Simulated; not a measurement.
**CaB2H8, one structure, two calculations**

Cell: a computed structure from the Materials Project (it need not be an observed phase).

```yaml
crystal:
  lattice:
    - [0.00000, 4.39485, 6.58907]
    - [3.75122, 0.00000, 6.58907]
    - [3.75122, 4.39485, 0.00000]
  atoms:
    - { symbol: Ca, position: [0.75000, 0.75000, 0.75000] }
    - { symbol: Ca, position: [0.50000, 0.50000, 0.50000] }
    - { symbol: B, position: [0.97071, 0.97071, 0.52929] }
    - { symbol: B, position: [0.52929, 0.52929, 0.97071] }
    - { symbol: B, position: [0.27929, 0.27929, 0.72071] }
    - { symbol: B, position: [0.72071, 0.72071, 0.27929] }
    - { symbol: H, position: [0.05306, 0.78255, 0.44672] }
    - { symbol: H, position: [0.78255, 0.05306, 0.71767] }
    - { symbol: H, position: [0.44672, 0.71767, 0.05306] }
    - { symbol: H, position: [0.71767, 0.44672, 0.78255] }
    - { symbol: H, position: [0.19694, 0.46746, 0.80328] }
    - { symbol: H, position: [0.46746, 0.19694, 0.53233] }
    - { symbol: H, position: [0.80328, 0.53233, 0.19694] }
    - { symbol: H, position: [0.53233, 0.80328, 0.46746] }
    - { symbol: H, position: [0.12272, 0.32744, 0.65256] }
    - { symbol: H, position: [0.32744, 0.12272, 0.89728] }
    - { symbol: H, position: [0.65256, 0.89728, 0.12272] }
    - { symbol: H, position: [0.89728, 0.65256, 0.32744] }
    - { symbol: H, position: [0.12728, 0.92256, 0.59744] }
    - { symbol: H, position: [0.92256, 0.12728, 0.35272] }
    - { symbol: H, position: [0.59744, 0.35272, 0.12728] }
    - { symbol: H, position: [0.35272, 0.59744, 0.92256] }
```

Sites (sets of like atoms) are named by element and the number of their first atom in this list.

First run. The numbers come from a DFT calculation (PBE, plane waves and PAW, scalar-relativistic, 420 eV cutoff, Γ-centred 5×5×5 k-points, Fermi–Dirac smearing 0.02 eV).

| site | atom | V_zz (10²¹ V/m²) | η |
| --- | --- | --- | --- |
| Ca | 1 | -0.85 | 0.16 |
| B | 3 | -0.21 | 0.93 |
| H7 | 7 | 1.66 | 0.15 |
| H15 | 15 | 1.80 | 0.15 |

Second run. The same atoms and settings, except that the functional is r2SCAN and the cutoff is 500 eV.

Q: What does the second run give?

A: 

```
site  atom   V_zz     η  change of V_zz
  Ca     1  -0.88  0.17           -0.03
   B     3  -0.22  0.92           -0.01
  H7     7   1.66  0.15            0.00
 H15    15   1.80  0.15            0.00
```

The largest change of V_zz is on Ca, from -0.85 to -0.88. In per cent, |V_zz| changes by +4 on Ca, 0 on H (all sites that start above 0.5).

The lattice is static: at room temperature BH₄ may turn and average the couplings of its hydrogen.

Of two timed runs behind this (inputs of 22 atoms), the shorter took 22 s of wall time and the longer 56 s, on one thread of Arm Neoverse V1. Launch command: `dft run input.yaml --threads 1 --pin off --max-ram 2560MiB --backend cpu --events-out ev --progress --plain --runs-dir out`. The hosts were shared with other jobs. The program was a development build.
